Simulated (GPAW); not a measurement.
# Ge (Fd-3m) in GPAW: notebook, part 2 of 2

GPAW 26.7.0.

## Step 5: Equation of state, mBEEF

The input, run.py:

```python
import spglib
from ase import Atoms
from ase.eos import EquationOfState
from ase.io import Trajectory, read
from ase.units import GPa
from gpaw import GPAW, PW

atoms = read('Ge.cif')
cell, positions, numbers = spglib.find_primitive(
    (atoms.cell[:], atoms.get_scaled_positions(), atoms.numbers), symprec=1e-4)
atoms = Atoms(numbers, cell=cell, scaled_positions=positions, pbc=True)

traj = Trajectory('eos.traj', 'w')
volumes, energies = [], []
for x in [0.94, 0.96, 0.98, 1.0, 1.02, 1.04, 1.06]:
    a = atoms.copy()
    a.set_cell(atoms.cell * x**(1 / 3), scale_atoms=True)
    calc = GPAW(mode=PW(600),
                xc='mBEEF',
                kpts={'size': (8, 8, 8), 'gamma': True},
                occupations={'name': 'fermi-dirac', 'width': 0.05},
                nbands=11,
                convergence={'density': 1e-05, 'energy': 1e-05},
                maxiter=150,
                txt=f'eos-{x:.2f}.txt')
    a.calc = calc
    energies.append(a.get_potential_energy(force_consistent=True))
    volumes.append(a.get_volume())
    p = -a.get_stress()[:3].mean() / GPa
    calc.write(f'eos-{x:.2f}.gpw')
    traj.write(a)
    print(f'{x:.2f} {volumes[-1]:10.4f} A^3 {energies[-1]:14.6f} eV {p:9.3f} GPa', flush=True)

v0, e0, B = EquationOfState(volumes, energies, eos='birchmurnaghan').fit()
print(f'V0 = {v0:.4f} A^3, E0 = {e0:.6f} eV, B0 = {B / GPa:.2f} GPa')
```

The input, Ge.cif:

```cif
data_Ge
_cell_length_a 5.65782000
_cell_length_b 5.65782000
_cell_length_c 5.65782000
_cell_angle_alpha 90.00000000
_cell_angle_beta 90.00000000
_cell_angle_gamma 90.00000000
_space_group_name_H-M_alt 'Fd-3m'
_space_group_name_Hall 'F 4d 2 3 -1d'
_space_group_IT_number 227
loop_
_space_group_symop_operation_xyz
'x,y,z'
'-y+1/4,x+1/4,z+1/4'
'-x,-y+1/2,z+1/2'
'y+3/4,-x+1/4,z+3/4'
'x,-y,-z'
'-y+1/4,-x+3/4,-z+3/4'
'-x,y+1/2,-z+1/2'
'y+3/4,x+3/4,-z+1/4'
'z,x,y'
'z+1/4,-y+1/4,x+1/4'
'z+1/2,-x,-y+1/2'
'z+3/4,y+3/4,-x+1/4'
'-z,x,-y'
'-z+3/4,-y+1/4,-x+3/4'
'-z+1/2,-x,y+1/2'
'-z+1/4,y+3/4,x+3/4'
'y,z,x'
'x+1/4,z+1/4,-y+1/4'
'-y+1/2,z+1/2,-x'
'-x+1/4,z+3/4,y+3/4'
'-y,-z,x'
'-x+3/4,-z+3/4,-y+1/4'
'y+1/2,-z+1/2,-x'
'x+3/4,-z+1/4,y+3/4'
'-x+1/4,-y+1/4,-z+1/4'
'y,-x,-z'
'x+1/4,y+3/4,-z+3/4'
'-y+1/2,x,-z+1/2'
'-x+1/4,y+1/4,z+1/4'
'y,x+1/2,z+1/2'
'x+1/4,-y+3/4,z+3/4'
'-y+1/2,-x+1/2,z'
'-z+1/4,-x+1/4,-y+1/4'
'-z,y,-x'
'-z+3/4,x+1/4,y+3/4'
'-z+1/2,-y+1/2,x'
'z+1/4,-x+1/4,y+1/4'
'z+1/2,y,x+1/2'
'z+3/4,x+1/4,-y+3/4'
'z,-y+1/2,-x+1/2'
'-y+1/4,-z+1/4,-x+1/4'
[... 89 lines left out ...]
'-z+1/4,x+1/4,y+1/4'
'-z,-y+1/2,x+1/2'
'z+3/4,-x+1/4,y+3/4'
'z,y,x'
'z+1/4,x+1/4,-y+1/4'
'z+1/2,-y+1/2,-x'
'-y+3/4,-z+1/4,-x+3/4'
'-x+1/2,-z,y+1/2'
'y+1/4,-z+3/4,x+3/4'
'x+1/2,-z+1/2,-y'
'y+3/4,z+1/4,-x+3/4'
'x,z+1/2,y+1/2'
'-y+1/4,z+3/4,x+3/4'
'-x,z,-y'
'x+1/2,y+1/2,z'
'-y+3/4,x+3/4,z+1/4'
'-x+1/2,-y,z+1/2'
'y+1/4,-x+3/4,z+3/4'
'x+1/2,-y+1/2,-z'
'-y+3/4,-x+1/4,-z+3/4'
'-x+1/2,y,-z+1/2'
'y+1/4,x+1/4,-z+1/4'
'z+1/2,x+1/2,y'
'z+3/4,-y+3/4,x+1/4'
'z,-x+1/2,-y+1/2'
'z+1/4,y+1/4,-x+1/4'
'-z+1/2,x+1/2,-y'
'-z+1/4,-y+3/4,-x+3/4'
'-z,-x+1/2,y+1/2'
'-z+3/4,y+1/4,x+3/4'
'y+1/2,z+1/2,x'
'x+3/4,z+3/4,-y+1/4'
'-y,z,-x'
'-x+3/4,z+1/4,y+3/4'
'-y+1/2,-z+1/2,x'
'-x+1/4,-z+1/4,-y+1/4'
'y,-z,-x'
'x+1/4,-z+3/4,y+3/4'
'-x+3/4,-y+3/4,-z+1/4'
'y+1/2,-x+1/2,-z'
'x+3/4,y+1/4,-z+3/4'
'-y,x+1/2,-z+1/2'
'-x+3/4,y+3/4,z+1/4'
'y+1/2,x,z+1/2'
'x+3/4,-y+1/4,z+3/4'
'-y,-x,z'
'-z+3/4,-x+3/4,-y+1/4'
'-z+1/2,y+1/2,-x'
'-z+1/4,x+3/4,y+3/4'
'-z,-y,x'
'z+3/4,-x+3/4,y+1/4'
'z,y+1/2,x+1/2'
'z+1/4,x+3/4,-y+3/4'
'z+1/2,-y,-x+1/2'
'-y+3/4,-z+3/4,-x+1/4'
'-x+1/2,-z+1/2,y'
'y+1/4,-z+1/4,x+1/4'
'x+1/2,-z,-y+1/2'
'y+3/4,z+3/4,-x+1/4'
'x,z,y'
'-y+1/4,z+1/4,x+1/4'
'-x,z+1/2,-y+1/2'
loop_
_atom_site_label
_atom_site_type_symbol
_atom_site_symmetry_multiplicity
_atom_site_Wyckoff_symbol
_atom_site_fract_x
_atom_site_fract_y
_atom_site_fract_z
_atom_site_occupancy
Ge1 Ge 8 a 0.2500000000 0.2500000000 0.2500000000 1
```

Potentials or basis: GPAW PAW data sets (gpaw-data 1.2.1), pw.

Launch:

```
OMP_NUM_THREADS=1 python run.py
```

Hardware: 1 thread of Arm Neoverse V2, shared host.

Results (log left out):

* Equilibrium volume: 22.84 Å³/atom (rough: see the caveat)
* Bulk modulus: 72 GPa (rough)

Energy against volume, from the lowest point:
```csv
volume (Å³/atom),energy (meV/atom)
21.281,27.32
21.733,12.97
22.186,4.02
22.639,0.00
23.092,0.25
23.545,4.28
23.997,11.57
```

Caveat: the PAW data sets were made with another functional, which shifts forces and pressure a little.

## Step 6: Summary

```tsv
task	level	potentials or basis	spin	k mesh	band path	band points	spin axis theta (degrees)	spin axis phi (degrees)	V0 of scaled cells (Å³/atom)	B0 (GPa)
band structure	r2SCAN	GPAW PAW data sets (gpaw-data 1.2.1), pw	SOC, no magnetisation	6 × 6 × 6	GXWKGLUWLK,UX	80	0	0	-	-
equation of state	PBEsol+D3	PAW data sets generated in the run's folder for this functional, pw	off	8 × 8 × 8	-	-	-	-	22.72	69
equation of state	PBEsol	PAW data sets generated in the run's folder for this functional, pw	off	8 × 8 × 8	-	-	-	-	22.96	67
equation of state	mBEEF	GPAW PAW data sets (gpaw-data 1.2.1), pw	off	8 × 8 × 8	-	-	-	-	-	-
```

Alike in all rows: cell as given; cutoff (eV) 600; smearing fermi-dirac 0.05 eV.

Caveats: the PAW data sets were made with another functional, which shifts forces and pressure a little (some runs); spin-orbit coupling was added after a scalar SCF, so levels and gaps hold it while energy, forces, pressure and moments don't (some runs); this program's spin-orbit splittings come out too wide for heavy elements (some runs).

Total energies depend on the potentials used, so only differences within one code and one set of settings carry meaning.

## Step 7: Against experiment

Step 2. Against the measured gap of Ge, 0.666 eV (indirect; 293 K; “Electronic and optical properties of SixGe1-x-ySny alloys lattice-matched to Ge”, 2021, arxiv:2109.02782), the calculated 0.36 eV is off by -0.30 eV. 3 values of this kind are on record (0.666 to 0.807 eV); this one was drawn at random among those near their median. The value is that of r2SCAN, without temperature or zero-point motion.

Step 3. A measured bulk modulus of Ge is 75.8 GPa (quoted in “Sub-monolayer structures of Ag overlayers on Ge(111): experimental observations and first-principles study”, 2019, arxiv:1908.00180); the calculated 69 GPa misses it by -8.5 %. The fit is for a static lattice scaled at fixed shape and fixed fractional positions. The cell as given is a measured one (22.64 Å³/atom); PBEsol+D3 puts the equilibrium volume +0.3 % from it, thermal expansion not counted.

Step 4. Against the measured bulk modulus of Ge, 75.8 GPa (quoted in “Sub-monolayer structures of Ag overlayers on Ge(111): experimental observations and first-principles study”, 2019, arxiv:1908.00180), the calculated 67 GPa is off by -11.4 %. The fit is for a static lattice scaled at fixed shape and fixed fractional positions. The cell as given is a measured one (22.64 Å³/atom); PBEsol puts the equilibrium volume +1.4 % from it, thermal expansion not counted.
